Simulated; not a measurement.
CsH:

```
CELL_PARAMETERS angstrom
0.00000 3.18800 3.18800
3.18800 0.00000 3.18800
3.18800 3.18800 0.00000
ATOMIC_POSITIONS crystal
Cs 0.00000 0.00000 0.00000
H 0.50000 0.50000 0.50000
```

Base run:

| Item | Value |
| --- | --- |
| Program | unnamed code |
| Functional | r2SCAN |
| Potentials or basis | all-electron LAPW, scalar-relativistic |
| Cutoff | 100 eV (chosen from the basis error) |
| Basis error allowed | 0.001 eV/atom |
| k mesh | 7 × 7 × 7 |
| Occupations | fermi-dirac, width 0.05 eV |
| Spin | no spin polarisation |

Its results: band gap on the k mesh 2.91 eV, direct; pressure 0.0 GPa.

Problem. The run is repeated on the same cell with these changes: functional from r2SCAN to LDA. What comes out?

Solution. Band gap on the k mesh 2.23 eV, direct; pressure -1.3 GPa.

r2SCAN gives the wider gap, since meta-GGAs in the generalised Kohn-Sham scheme recover part of the derivative discontinuity.

Caveats: spin-orbit coupling is left out, which moves the levels of the heavy elements; the mesh misses the band edges, which the band path finds closer together.

Wall time of the runs with 2 atoms in the input: LDA band structure, 3.6 s; r2SCAN band structure, 4.8 s. They ran on one thread of Arm Neoverse V2. Each time covers all that its run computed. The hosts were shared, and the program was a development build.
